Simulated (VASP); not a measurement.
## A VASP 6.6.1 single-point calculation on LiHF₂

INCAR

```
ENCUT = 520
PREC = Accurate
NELM = 57
LCHARG = .FALSE.
GGA = PE
IBRION = -1
EDIFF = 1E-7
LWAVE = .FALSE.
NBANDS = 17
LASPH = .TRUE.
NSW = 0
ISIF = 2
SIGMA = 0.02
LREAL = .FALSE.
ISMEAR = -1
```

KPOINTS

```
KPOINTS created by Atomic Simulation Environment
0
Gamma
10 10 6
0 0 0
```

POSCAR

```
Li H  F
 1.0000000000000000
     2.5291180000000000    1.4676190000000000   -0.2569580000000000
     2.5291180000000000   -1.4676190000000000   -0.2569580000000000
    -2.9271929999999999    0.0000000000000000    4.6845730000000003
 Li  H   F
   1   1   2
Cartesian
  0.0000000000000000 -0.0000000000000000 -0.0000000000000000
 -1.4635965000000000  0.0000000000000000  2.3422865000000006
 -1.3469623799175900 -0.0000000000000000  3.4701987753519958
  3.4780053799175903 -0.0000000000000001  0.7004582246480063
```

The recommended PBE PAW datasets give the neutral cell 18 valence electrons.

Command

```
mpirun -np 1 vasp_std
```

Standard output (part)

```
|     EEEEEEE  RRRRRR   RRRRRR   OOOOOOO  RRRRRR      ###     ###     ###     |
|     E        R     R  R     R  O     O  R     R     ###     ###     ###     |
|     E        R     R  R     R  O     O  R     R     ###     ###     ###     |
|     EEEEE    RRRRRR   RRRRRR   O     O  RRRRRR       #       #       #      |
|     E        R    R   R    R   O     O  R    R      ###     ###     ###     |
|     EEEEEEE  R     R  R     R  OOOOOOO  R     R     ###     ###     ###     |
|     ERROR: the triple product of the basis vectors is negative exchange     |
|     two basis vectors                                                       |
|       ---->  I REFUSE TO CONTINUE WITH THIS SICK JOB ... BYE!!! <----       |
```

VASP stopped before the first electronic step.

The fault: left-handed cell vectors.

The run took about 0.9 s on one core of a shared host (Intel Xeon Platinum 8488C).
